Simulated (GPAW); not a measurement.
Runs of GPAW 26.7.0 on Pt. The structure is hexagonal, space group P6_3/mmc (No. 194). Conventional cell: a = 2.761 Å, b = 2.761 Å, c = 4.792 Å, α = 90.00°, β = 90.00°, γ = 120.00°. Pt (site symmetry -6m2) is surrounded by 12 Pt at 2.76 to 2.88 Å. This isn't the form of Pt at room conditions, which is fcc.

| level | gap on the mesh (eV) | pressure (GPa) | relaxed volume (Å³/atom) |
| --- | --- | --- | --- |
| PBEsol+D3(BJ) | none | -0.1 | 14.71 |
| PBEsol | none | 0.0 | (a) |
| PBEsol+D4 | none | -0.1 | 14.90 |
| PBEsol+D3(BJ)+ATM | none | 0.0 | 14.83 |
| PBEsol+D3 | none | -0.1 | 14.71 |

Alike in all rows: task relaxation of cell and atoms; potentials or basis PAW data sets generated in the run's folder for this functional, pw; no spin polarisation; cell relaxed; k mesh 8 × 8 × 4; cutoff (eV) 600; smearing fermi-dirac 0.05 eV.

Problem. Estimate the missing entries.

Solution. (a) 15.12.

Caveats: the real-space grid changes only in steps as the cell moves; pairwise dispersion overbinds metals, which lowers pressure and volume (some runs).

A k mesh can miss the band edges, and the runs leave out spin-orbit coupling on Pt.

A gap of «none» marks a metal or a gap under the smearing width.

Run times: 5 timed runs behind this (inputs of 2 atoms) needed 84 s to 1.9 min of wall time each (median 1.8 min), on one thread of Arm Neoverse V1. Of these: PBEsol cell relaxation, 84 s; PBEsol+D4 cell relaxation, 1.7 min; PBEsol+D3(BJ) cell relaxation, 1.8 min; PBEsol+D3 cell relaxation, 1.9 min. Each time covers all that its run computed. The hosts were shared, so the times are rough.
